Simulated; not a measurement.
ZnHgTe2:

```
Hg Te Zn
1.0
     2.27504    1.31350    7.41364
    -2.27504    1.31350    7.41364
     0.00000   -2.62699    7.41364
Hg Te Zn
1 2 1
Direct
  0.00095 0.00095 0.00095
  0.61950 0.61950 0.61950
  0.13000 0.13000 0.13000
  0.49956 0.49956 0.49956
```

The cell comes from a database or a generator and needn't be the stable form of this composition.

| Property | Result |
| --- | --- |
| Program | unnamed code |
| Task | single point |
| Functional | PBE |
| Potentials or basis | built-in PAW |
| Cutoff | 420 eV (not typed: the program's choice for these potentials) |
| k mesh | 7 × 7 × 7 |
| Occupations | fermi-dirac, width 0.05 eV |
| Spin | no spin polarisation |

On this cell: pressure -0.2 GPa; largest force 0.072 eV/Å; band gap on the k mesh none (metal or under the smearing width).

The same run follows on a disturbed copy (atoms moved at random, drawn with an rms of 0.05 Å):

```
Hg Te Zn
1.0
     2.27504    1.31350    7.41364
    -2.27504    1.31350    7.41364
     0.00000   -2.62699    7.41364
Hg Te Zn
1 2 1
Direct
  0.00435 0.99891 0.00264
  0.63651 0.60723 0.61234
  0.12584 0.13045 0.13787
  0.50204 0.50695 0.49134
```

Q: What changes?

A: The energy (extrapolated to zero smearing) moves by +4.6 meV/atom; pressure -0.2 GPa; largest force 0.328 eV/Å; band gap on the k mesh none (metal or under the smearing width).

Forces on the atoms (eV/Å):
```
Hg   0.167  0.075  0.054
Te  -0.215 -0.107  0.224
Te   0.043  0.208 -0.172
Zn   0.005 -0.176 -0.106
```

Stress tensor (GPa, compression positive):
```
-0.26 -0.24  0.15
-0.24 -0.26 -0.03
 0.15 -0.03  0.05
```

Time and hardware: of two timed runs behind this (PBE single point; inputs of 4 atoms), the shorter took 15 s of wall time and the longer 38 s, on 2 threads of Arm Neoverse V2. Launch command: `dft run input.yaml --threads 2 --pin off --max-ram 5120MiB --backend cpu --events-out ev --progress --plain --runs-dir out`. The hosts were shared, so the times are rough. The program was a development build.
